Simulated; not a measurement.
## Settings compared: Ca3PN

input.yaml:

```yaml
crystal:
  lattice:
    - [4.694139, 0.0, 0.0]
    - [0.0, 4.694139, 0.0]
    - [0.0, 0.0, 4.694139]
  atoms:
    - { symbol: Ca, position: [0.0, 0.5, 0.5] }
    - { symbol: Ca, position: [0.5, 0.0, 0.5] }
    - { symbol: Ca, position: [0.5, 0.5, 0.0] }
    - { symbol: "N", position: [0.5, 0.5, 0.5] }
    - { symbol: P, position: [0.0, 0.0, 0.0] }
  symmetry: { tolerance: 0.0003 }
kpoints:
  mp_grid: { grid: [4, 4, 4], shift: [0, 0, 0] }
magnetization:
  spin_polarized: false
scf:
  occupations: { method: fermi_dirac }
hamiltonian:
  pseudopotentials: { kind: paw }
  xc: pbe
basis:
  ecutwfc: 420
output:
  forces: true
  stress: true
  eigenvalues: true
```

Run with:

```bash
dft run input.yaml --threads 1 --pin off --max-ram 2560MiB --backend cpu --events-out ev --progress --plain --runs-dir out
```

Origin of the cell: a database entry, scaled a little.

The smearing width isn't typed, so it takes its default of 0.1 eV.

Output of this run (shortened):

```
Pseudopotentials: kind: paw
Pseudopotential: Ca, paw, valence charge 10, recommended cutoff 420 eV (normal), Ca.paw
Pseudopotential: N, paw, valence charge 5, recommended cutoff 420 eV (normal), N.paw
Pseudopotential: P, paw, valence charge 5, recommended cutoff 420 eV (normal), P.paw
Functional definition: PBE
  exchange = pbe_x(kappa = kappa, mu = beta*pi^2/3)
  correlation = pbe_c(beta = beta)
Crystal: 5 atoms, lattice volume = 103.435 Å³
Basis set: ecut = 420 eV, 2007 PW (Γ), exchange–correlation on 64×64×64 points (8 copies of the dense FFT grid, shifted against one another)
Bands: 25, of which v1, the nominal top of the filled ones, is band 20 counted from 1 (19 counted from 0)
Symmetry: 48 space group operations
Space group: Pm-3m (ITA 221), of the structure as read, at distance tolerance 1.4e-3 Å
[… 7 lines left out …]
Initial density: superposition of atomic densities (neutral atoms: chi_scale 0, normalization atom), corrected by the library's trained network
Functional: x = pbe(κ = 0.804, μ = 0.219515), c = pbe(β = 0.066725)
SCF iter   1: F=—  HF=-6595.397244 eV  Δρ=8.89e-4  dr2=2.00e-3
SCF iter   2: F=—  HF=-6595.397638 eV  Δρ=7.17e-4  dr2=8.15e-4
SCF iter   3: F=—  HF=-6595.397597 eV  Δρ=4.01e-4  dr2=1.78e-4
SCF iter   4: F=—  HF=-6595.397597 eV  Δρ=1.54e-4  dr2=2.39e-5
SCF iter   5: F=—  HF=-6595.397676 eV  Δρ=5.38e-5  dr2=3.70e-6
SCF iter   6: F=-6595.397676 eV  HF=-6595.397676 eV  Δρ=8.13e-6  dr2=9.32e-8
SCF 1 converged in 6 iterations: F = -6595.397676 eV  dr2 = 9.32e-8
SCF converged after 6 iterations
Free energy (F): -6595.397676 eV
Harris-Foulkes:  -6595.397676 eV  (|F-HF|=4.24e-8)
Internal energy: -6595.396168 eV  (E = F + TS)
E sigma→0 (E₀):  -6595.396922 eV
Entropy (-TS):   -0.001508 eV (-0.302 meV/atom)
Fermi energy:    8.280153 eV
--- Per-component energies (eV) ---
  E_band       = -368.371910
  E_kinetic    = 1038.460930
  E_local      = -2524.446817  (includes V_loc(G=0)·N_el)
  E_nonlocal   = 270.147941
  E_hartree    = 861.103680
  E_xc         = -536.361048
  E_vxc        = -654.839027  (∫ρ·V_xc dr)
  E_paw        = -3271.403496  (= ΣΔE_a)
  E_vpaw       = -219.905815  (= ΣTr[D̂ρ^β])
  E_aug_tail   = 0.000076  (compensation charges beyond the density's cutoff)
  E_ewald      = -2432.897434
  E_smearing   = -0.001508  (= −TS)
  Σ components = -6595.397676   (vs F -6595.397676, Δ=0.00e0)
--- Forces (eV/Å), atoms counted from 1 ---
  atom   1  Ca     0.000000     0.000000    -0.000000
  atom   2  Ca    -0.000000    -0.000000    -0.000000
  atom   3  Ca     0.000000     0.000000     0.000000
  atom   4  N      0.000000    -0.000000     0.000000
  atom   5  P     -0.000000    -0.000000    -0.000000
  max |Σ_I F_I| component: 0.0 eV/Å
--- Stress (GPa, compression-positive) ---
        1.043300       0.000000       0.000000
        0.000000       1.043300       0.000000
       -0.000000       0.000000       1.043300
  P = ⅓ Tr σ = 1.0433 GPa (10.433 kbar)
```

The same input was run again with these changes:

1. `scf.lower_state_search` default → "off"
2. `basis.xc_grid` default → 1; `kpoints.mp_grid.shift` [0, 0, 0] → [0.5, 0.5, 0.5]
3. `scf.mixing.algorithm` default → msr1; `scf.mixing.beta` default → 0.9; `scf.mixing.ndim` default → 2; `hamiltonian.pseudopotentials` { kind: paw } → { kind: nc, accuracy: standard }
4. `scf.max_iter` default → 1

```
 run                end  SCF iterations  P (GPa)  max force component (eV/Å)  moment (μB)  ΔE(σ→0) (meV/atom)
base          converged               6     1.04                       0.000            –                   0
   1          converged               6     1.04                       0.000            –                0.00
   2          converged               6     1.01                       0.000            –               -4.93
   3          converged              12     2.39                       0.000            –                   –
   4  SCF not converged               1        –                           –            –                   –
```

Energies are compared only where functional, datasets, charge and starting cell are the same.

Run 3: the cutoff lies below the datasets' advice.

Time of the base run: 1.7 s on 1 thread of Arm Neoverse V1 (shared host), peak memory 0.31 GiB, from the program's own first density.
